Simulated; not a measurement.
The system is MnS.

```
Mn S
1.0
     0.00000    2.47346    2.47346
     2.47346    0.00000    2.47346
     2.47346    2.47346    0.00000
Mn S
1 1
Cartesian
  0.0000 0.0000 0.0000
  3.7102 3.7102 3.7102
```

The cell is a database's computed one.

Base run:

| Item | Value |
| --- | --- |
| Program | unnamed code |
| Functional | PBEsol |
| Potentials or basis | all-electron LAPW, scalar-relativistic |
| Cutoff | 344 eV |
| Density cutoff | 1375 eV |
| Basis error allowed | 0.001 eV/atom |
| k mesh | 9 × 9 × 9 |
| Occupations | fermi-dirac, width 0.05 eV |
| Spin | collinear spin, ferromagnetic start |
| Starting moments | [4.0, 0.0] μB |

Its results: pressure -3.0 GPa; net moment 0.24 μB per cell; site moments Mn +0.23; S -0.00 μB.

After a change of settings the same cell gave: pressure 34.6 GPa; net moment 3.93 μB per cell; site moments Mn +3.58; S +0.04 μB. Which change was it?
A. functional from PBEsol to LDA
B. hubbard terms from none to Mn d U = 2 eV
C. potentials or basis from all-electron LAPW, scalar-relativistic to all-electron LAPW, non-relativistic
D. potentials or basis from all-electron LAPW, scalar-relativistic to all-electron LAPW, inner shells corrected to Dirac's equation

B.

Caveats: the moment fell far below its start of 4 μB, so a state of higher moment may lie lower in energy (some runs); the magnetic state may not be the lowest (some runs); U is the effective U less J, on atomic orbitals that reach past the spheres (some runs); the pressure on the cell as given is tens of GPa (some runs); a cell with one magnetic atom can't hold antiferromagnetic order, which such compounds often take (some runs).

Not every run made on this cell is shown here.

Timing: 9 timed runs behind this (inputs of 2 atoms) took 7.8 to 79 s of wall time each (median 56 s), on 2 threads of various AMD EPYC, Arm Neoverse and Intel Xeon processors. Of these: PBEsol single point, 7.8 s; LDA band structure, 28 s; PBEsol band structure (4 runs), 56 to 65 s each. Launch command: `dft run input.yaml --threads 2 --pin off --max-ram 6144MiB --backend cpu --events-out ev --progress --plain --runs-dir out`. The times give a sense of scale, and aren't a controlled comparison. The hosts were shared, and the program was a development build.
